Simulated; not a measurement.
Space group Pm-3m (No. 221). a = 2.937 Å, b = 2.937 Å, c = 2.937 Å, α = 90.00°, β = 90.00°, γ = 90.00°
```
atom  site  symmetry       x       y       z
  Si    1b      m-3m  0.5000  0.5000  0.5000
  Ru    1a      m-3m  0.0000  0.0000  0.0000
```

Equation of state of this SiRu structure (not necessarily the ground state), with shape and atoms relaxed at each volume where symmetry leaves them free. It has no gap at any of these volumes. These are results of an electronic-structure code, DFT PBE, scalar-relativistic, plane waves, PAW, not measurements.

Plane waves to 420 eV, a k mesh through Γ of 18×18×18 on the computed 2-atom cell and Gaussian smearing (0.10 eV); no spin polarisation.

```csv
V (Å³/atom),E − E(largest V) (meV/atom),P (GPa)
11.142,99.88,43.63
11.522,13.30,29.82
11.901,-43.28,18.20
12.281,-74.51,8.35
12.661,-84.16,0.00
13.041,-75.57,-7.05
13.421,-51.58,-12.97
13.927,0.00,-19.37
```

Question: Fit a third-order Birch–Murnaghan equation, E = E0 + (9V0B0/16)·[(x − 1)³B0' + (x − 1)²(6 − 4x)] with x = (V0/V)^(2/3), to E(V).

Answer: V0 = 12.66 Å³/atom, B0 = 255 GPa, B0' = 4.6.

It was relaxed from a Materials Project cell.

Run time: one of the runs behind this, the PBE cell relaxation (2 atoms in its input), took 12 s of wall time on one thread of Intel Xeon Platinum 8488C (Sapphire Rapids), with a peak memory of 0.44 GiB. The host was shared, so the time is rough. The program was a development build.
